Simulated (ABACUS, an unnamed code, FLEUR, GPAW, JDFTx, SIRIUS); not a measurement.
## One calculation of CaF2, 6 ways

```
CELL_PARAMETERS angstrom
0.00000 2.73100 2.73100
2.73100 0.00000 2.73100
2.73100 2.73100 0.00000
ATOMIC_POSITIONS crystal
Ca 0.01836 0.99261 0.98939
F 0.74299 0.75433 0.75807
F 0.25247 0.23975 0.24184
```

Atoms were shifted at random by some hundredths of an Å from the given cell, which wasn't relaxed again for these runs.

Alike in all runs: task single point; functional PBEsol; k mesh 8 × 8 × 8; occupations fermi-dirac, width 0.05 eV; no spin polarisation; no spin-orbit coupling. Pressure is positive in compression and, in plane waves, holds the error of the finite cutoff.

| program and potentials | plane-wave cutoff (eV) | notes | band gap (eV) | pressure (GPa) | largest force (eV/Å) | energy over the undisturbed cell (meV/atom) |
| --- | --- | --- | --- | --- | --- | --- |
| SIRIUS, PseudoDojo 0.4.1 PBEsol standard (scalar relativistic) | 1152 | - | ? | ? | ? | - |
| JDFTx, PseudoDojo-SR-PBEsol-0.4.1-standard with smoothed tails | 1143 | - | 7.12 | -1.83 | 0.370 | 7.22 |
| ABACUS, PseudoDojo NC SR 0.4.1 PBEsol standard, plane waves | 1143 | - | 7.12 | -1.83 | 0.370 | 7.21 |
| FLEUR, all-electron, FLAPW | - | - | 7.08 | - | 0.373 | 7.24 |
| unnamed code, all-electron LAPW, scalar-relativistic | - | - | 7.08 | -1.57 | 0.372 | - |
| GPAW, PAW data sets generated for this functional | 800 | - | 7.07 | -2.65 | 0.382 | 7.48 |

**Question.** Estimate from the other rows what the run with SIRIUS, PseudoDojo 0.4.1 PBEsol standard (scalar relativistic) gave.

**Answer.** Band gap 7.12 eV; pressure -1.82 GPa; largest force 0.370 eV/Å. The other rows, which needn't bracket it: band gap 7.07 to 7.12; pressure -2.65 to -1.57; largest force 0.370 to 0.382; energy over the undisturbed cell 7.21 to 7.48.

Wall times with 3 atoms in the input: PBEsol single point in the unnamed code, 43 s on 2 threads. Each time covers all that its run computed. The hosts were shared with other jobs. The unnamed code was a development build.
